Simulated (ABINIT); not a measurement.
# TiPd (P4/mmm) in ABINIT: phonons with LDA

Aim: the phonons of TiPd with LDA.

All numbers are computed with ABINIT 10.8.3 (patched build); they aren't measurements. Logs are shortened: lines on timing, memory, paths and dates and some standing lists are left out, and cuts for length are marked. The log counts tension as positive stress, the text compression.

## Step 1: The structure

The structure is tetragonal, space group P4/mmm (No. 123). The conventional cell has a = 2.815 Å, b = 2.815 Å, c = 3.866 Å, α = 90.00°, β = 90.00°, γ = 90.00°. Pd (site symmetry 4/mmm) is surrounded by 8 Ti at 2.77 Å and 4 Pd at 2.81 Å. Around Ti (site symmetry 4/mmm) lie 8 Pd at 2.77 Å and 4 Ti at 2.81 Å.

The cell comes from a database or a generator and needn't be the stable form of this composition.

## Step 2: Phonons, LDA

run.abi reads:

```
# Datasets
ndtset 2

# Pseudopotentials
pp_dirpath "./"
pseudos "Pd.hgh, Ti.hgh"

# Structure
acell 2.81470904 2.81470904 3.86576424 Angstrom
rprim
     1.0000000000     0.0000000000     0.0000000000
     0.0000000000     1.0000000000     0.0000000000
     0.0000000000     0.0000000000     1.0000000000
ntypat 2
znucl 46 22
natom 2
typat 1 2
xred
            1/2            1/2            1/2
            0.0            0.0            0.0

# Plane-wave basis
ecut 32.0

# k points
ngkpt 12 12 8
nshiftk 1
shiftk 0.0 0.0 0.0

# Exchange and correlation
ixc 7

# Bands and occupations
nband 15
occopt 3
tsmear 0.00734986

# SCF cycle
nstep 80

# Output
prteig 0
prtebands 0
prtwf 0
prtden 0
prtpot 0

# Dataset 1: ground state
kptopt1 1
tolvrs1 1.0e-15
prtwf1 1
tolwfr1 1.0e-14
nbdbuf1 4
nline1 6

# Dataset 2: response at q = 0 to atomic displacements
rfphon2 1
rfatpol2 1 2
rfdir2 1 1 1
getwfk2 1
kptopt2 2
nqpt2 1
qpt2 0.0 0.0 0.0
tolvrs2 1.0e-10
```

mrgddb.in reads:

```
merged_DDB
TiPd
2
runo_DS1_DDB
runo_DS2_DDB
```

anaddb.abi reads:

```
ddb_filepath "merged_DDB"
output_file "anaddb.abo"
outdata_prefix "ana"
asr 1
chneut 0
dipdip 0
dieflag 0
enunit 0
eivec 1
nph1l 1
qph1l 0.0 0.0 0.0 1.0
```

Potentials or basis: HGH LDA.

The run is started by

```bash
$ abinit run.abi > log 2>&1
$ mrgddb < mrgddb.in > mrgddb.log 2>&1
$ anaddb anaddb.abi > anaddb.log 2>&1
```

run.abo:

```text
.Version 10.8.3 of ABINIT
 DATASET    1 : space group P4/m m m (#123); Bravais tP (primitive tetrag.)
================================================================================
 Values of the parameters that define the memory need for DATASET  1.
     intxc =       0    ionmov =       0      iscf =       7    lmnmax =       6
     lnmax =       6     mgfft =      40  mpssoang =       3    mqgrid =    3001
     natom =       2  nloc_mem =       1    nspden =       1   nspinor =       1
    nsppol =       1      nsym =      16    n1xccc =       0    ntypat =       2
    occopt =       3   xclevel =       1
       mpw =        1808          nfft =       36000          nkpt =         140
================================================================================
================================================================================

 DATASET    2 : space group P4/m m m (#123); Bravais tP (primitive tetrag.)
================================================================================
 Values of the parameters that define the memory need for DATASET  2 (RF).
     intxc =       0      iscf =       7    lmnmax =       6     lnmax =       6
     mgfft =      40  mpssoang =       3    mqgrid =    3001     natom =       2
  nloc_mem =       1    nspden =       1   nspinor =       1    nsppol =       1
      nsym =      16    n1xccc =       0    ntypat =       2    occopt =       3
   xclevel =       1
      nfft =       36000          nkpt =         580
================================================================================
================================================================================

--------------------------------------------------------------------------------
------------- Echo of variables that govern the present computation ------------
--------------------------------------------------------------------------------
 -outvars: echo values of preprocessed input variables --------
            acell      5.3190292097E+00  5.3190292097E+00  7.3052356809E+00 Bohr
              amu      1.06420000E+02  4.78800000E+01
             ecut      3.20000000E+01 Hartree
           getwfk1          0
           getwfk2          1
                       outvar_i_n : Printing only first  50 k-points.
              ixc           7
           jdtset        1    2
                       outvar_i_n : Printing only first  50 k-points.
           kptopt1          1
           kptopt2          2
         kptrlatt       12    0    0      0   12    0      0    0    8
          kptrlen      5.84418854E+01
            natom           2
            nband1         15
            nband2         15
           nbdbuf1          4
           nbdbuf2          2
           ndtset           2
            ngfft          30      30      40
             nkpt1        140
             nkpt2        580
            nline1          6
            nline2          4
             nqpt1          0
             nqpt2          1
            nstep          80
             nsym          16
           ntypat           2
                       prtocc : prtvol=0, do not print more k-points.
                       prtocc : prtvol=0, do not print more k-points.
           occopt           3
        optdriver1          0
        optdriver2          1
           prtden           0
        prtebands           0
           prteig           0
            prtwf1          1
            prtwf2          0
           rfphon1          0
           rfphon2          1
          spgroup         123
           tolvrs1     1.00000000E-15
           tolvrs2     1.00000000E-10
           tolwfr1     1.00000000E-14
           tolwfr2     0.00000000E+00
           tsmear      7.34986000E-03 Hartree
            typat      1  2
                       outvars : Printing only first  50 k-points.
           xangst      1.4073545200E+00  1.4073545200E+00  1.9328821200E+00
                       0.0000000000E+00  0.0000000000E+00  0.0000000000E+00
            xcart      2.6595146049E+00  2.6595146049E+00  3.6526178405E+00
                       0.0000000000E+00  0.0000000000E+00  0.0000000000E+00
             xred      5.0000000000E-01  5.0000000000E-01  5.0000000000E-01
                       0.0000000000E+00  0.0000000000E+00  0.0000000000E+00
[... 144 lines left out ...]
 frms,max,avg= 0.0000000E+00 0.0000000E+00   0.000E+00  0.000E+00  0.000E+00 h/b

 cartesian forces (eV/Angstrom) at end:
    1     -0.00000000000000    -0.00000000000000    -0.00000000000000
    2     -0.00000000000000    -0.00000000000000    -0.00000000000000
 frms,max,avg= 0.0000000E+00 0.0000000E+00   0.000E+00  0.000E+00  0.000E+00 e/A
 length scales=  5.319029209717  5.319029209717  7.305235680928 bohr
              =  2.814709040000  2.814709040000  3.865764240000 angstroms
 Fermi (or HOMO) energy (hartree) =   0.18212   Average Vxc (hartree)=  -0.41935
 Eigenvalues (hartree) for nkpt= 140  k points:
 kpt#   1, nband= 15, wtk=  0.00087, kpt=  0.0000  0.0000  0.0000 (reduced coord)
  -0.08714   -0.01248   -0.00879    0.07359    0.07359    0.11088    0.16088    0.21166
   0.28365    0.28365    0.29920    0.30031    0.61391    0.62952    0.62952
      occupation numbers for kpt#   1
   2.00000    2.00000    2.00000    2.00000    2.00000    1.99988    1.89465    0.03531
   0.00000    0.00000    0.00000    0.00000    0.00000    0.00000    0.00000
 prteigrs : prtvol=0 or 1, do not print more k-points.

--- !EnergyTerms
iteration_state     : {dtset: 1, }
comment             : Components of total free energy in Hartree
kinetic             :  3.12771867357960E+01
hartree             :  5.95750306373409E+00
xc                  : -6.10133744355116E+00
Ewald energy        : -3.29458349646622E+01
psp_core            :  3.57101407805655E+00
local_psp           : -1.52585783178057E+01
non_local_psp       : -1.90546172184125E+01
internal            : -3.25546640668450E+01
'-kT*entropy'       : -1.09977240892041E-02
total_energy        : -3.25656617909342E+01
total_energy_eV     : -8.86156801349096E+02
band_energy         :  8.95033085270554E-01
...

 Cartesian components of stress tensor (hartree/bohr^3)
  sigma(1 1)=  3.18529064E-04  sigma(3 2)=  0.00000000E+00
  sigma(2 2)=  3.18529064E-04  sigma(3 1)=  0.00000000E+00
  sigma(3 3)=  3.46087460E-04  sigma(2 1)=  0.00000000E+00

-Cartesian components of stress tensor (GPa)         [Pressure= -9.6417E+00 GPa]
- sigma(1 1)=  9.37144862E+00  sigma(3 2)=  0.00000000E+00
- sigma(2 2)=  9.37144862E+00  sigma(3 1)=  0.00000000E+00
- sigma(3 3)=  1.01822446E+01  sigma(2 1)=  0.00000000E+00

================================================================================
== DATASET  2 ==================================================================

--- !DatasetInfo
iteration_state: {dtset: 2, }
dimensions: {natom: 2, nkpt: 580, mband: 15, nsppol: 1, nspinor: 1, nspden: 1, mpw: 1820, }
cutoff_energies: {ecut:  32.0, pawecutdg:  -1.0, }
electrons: {nelect:   1.40000000E+01, charge:   0.00000000E+00, occopt:   3.00000000E+00, tsmear:   7.34986000E-03, }
meta: {optdriver: 1, rfphon: 1, }
...

 mkfilename : getwfk/=0, take file _WFK from output of DATASET   1.

 Exchange-correlation functional for the present dataset will be:
  LDA: Perdew-Wang 92 LSD fit to Ceperley-Alder data - ixc=7
  J.P.Perdew and Y.Wang, PRB 45, 13244 (1992)

 Real(R)+Recip(G) space primitive vectors, cartesian coordinates (Bohr,Bohr^-1):
 R(1)=  5.3190292  0.0000000  0.0000000  G(1)=  0.1880042  0.0000000  0.0000000
 R(2)=  0.0000000  5.3190292  0.0000000  G(2)=  0.0000000  0.1880042  0.0000000
 R(3)=  0.0000000  0.0000000  7.3052357  G(3)=  0.0000000  0.0000000  0.1368881
 Unit cell volume ucvol=  2.0668025E+02 bohr^3
 Angles (23,13,12)=  9.00000000E+01  9.00000000E+01  9.00000000E+01 degrees
 setup1 : take into account q-point for computing boxcut.

 getcut: wavevector=  0.0000  0.0000  0.0000  ngfft=  30  30  40
         ecut(hartree)=     32.000   => boxcut(ratio)=   2.15023
--------------------------------------------------------------------------------

 ==>  initialize data related to q vector <==

 The list of irreducible perturbations for this q vector is:
    1)    idir= 1    ipert=   1
    2)    idir= 3    ipert=   1
    3)    idir= 1    ipert=   2
    4)    idir= 3    ipert=   2

================================================================================

 The perturbation idir=   2  ipert=   1 is
 symmetric of a previously calculated perturbation.
 So, its SCF calculation is not needed.

 The perturbation idir=   2  ipert=   2 is
 symmetric of a previously calculated perturbation.
 So, its SCF calculation is not needed.

--------------------------------------------------------------------------------
 Perturbation wavevector (in red.coord.)   0.000000  0.000000  0.000000
 Perturbation : displacement of atom   1   along direction   1
 Found     4 symmetries that leave the perturbation invariant.
 symkpt : the number of k-points, thanks to the symmetries,
 is reduced to   245 .
[... 170 lines left out ...]
 2DEtotal=    0.2864039110E+01 Ha. Also 2DEtotal=    0.779344744569E+02 eV
    (2DErelax=   -1.6111451648E+03 Ha. 2DEnonrelax=    1.6140092039E+03 Ha)
    (  non-var. 2DEtotal :    2.8640391064E+00 Ha)

================================================================================

 ---- first-order wavefunction calculations are completed ----

 ==> Compute Derivative Database <==

  Dynamical matrix, in cartesian coordinates,
   if specified in the inputs, asr has been imposed
     j1       j2             matrix element
  dir pert dir pert     real part    imaginary part

   1    1   1    1         0.0284918442         0.0000000000
   1    1   1    2        -0.0284918442         0.0000000000

   2    1   2    1         0.0284918442         0.0000000000
   2    1   2    2        -0.0284918442         0.0000000000
[... 10 lines left out ...]
   3    2   3    1        -0.0535991684         0.0000000000
   3    2   3    2         0.0535991684         0.0000000000

  Phonon wavevector (reduced coordinates) :  0.00000  0.00000  0.00000
 Phonon energies in Hartree :
   0.000000E+00  0.000000E+00  0.000000E+00  6.879779E-04  6.879779E-04
   9.436115E-04
 Phonon frequencies in cm-1    :
   0.000000E+00  0.000000E+00  0.000000E+00  1.509937E+02  1.509937E+02
   2.070988E+02

== END DATASET(S) ==============================================================
================================================================================

 -outvars: echo values of variables after computation  --------
            acell      5.3190292097E+00  5.3190292097E+00  7.3052356809E+00 Bohr
           etotal1    -3.2565661791E+01
           etotal2     2.8640391104E+00
            fcart1    -0.0000000000E+00 -0.0000000000E+00 -0.0000000000E+00
                      -0.0000000000E+00 -0.0000000000E+00 -0.0000000000E+00
            fcart2     0.0000000000E+00  0.0000000000E+00  0.0000000000E+00
                       0.0000000000E+00  0.0000000000E+00  0.0000000000E+00
           strten1     3.1852906446E-04  3.1852906446E-04  3.4608746030E-04
                       0.0000000000E+00  0.0000000000E+00  0.0000000000E+00
           strten2     0.0000000000E+00  0.0000000000E+00  0.0000000000E+00
                       0.0000000000E+00  0.0000000000E+00  0.0000000000E+00
           xangst      1.4073545200E+00  1.4073545200E+00  1.9328821200E+00
                       0.0000000000E+00  0.0000000000E+00  0.0000000000E+00
             xred      5.0000000000E-01  5.0000000000E-01  5.0000000000E-01
                       0.0000000000E+00  0.0000000000E+00  0.0000000000E+00
 Calculation completed.
```

Run time: 33 min. Hardware: 1 thread of Intel Xeon at 2.50GHz (Skylake/Cascade Lake), shared host; peak memory 0.37 GiB.

What came out:

```
Free energy                   : -886.1568 eV
Band gap on the k mesh        : none (metal or under the smearing width)
Highest phonon frequency at Γ : 207 cm⁻¹
```

Phonon frequencies in cm⁻¹ (negative: imaginary):
```
              q point        frequencies
(0.000, 0.000, 0.000)  0 0 0 151 151 207
```

Caveat: the cutoff is too short for stress, so the log's stress isn't used; HGH potentials are hard and often keep d shells in the core, so these values are rough.
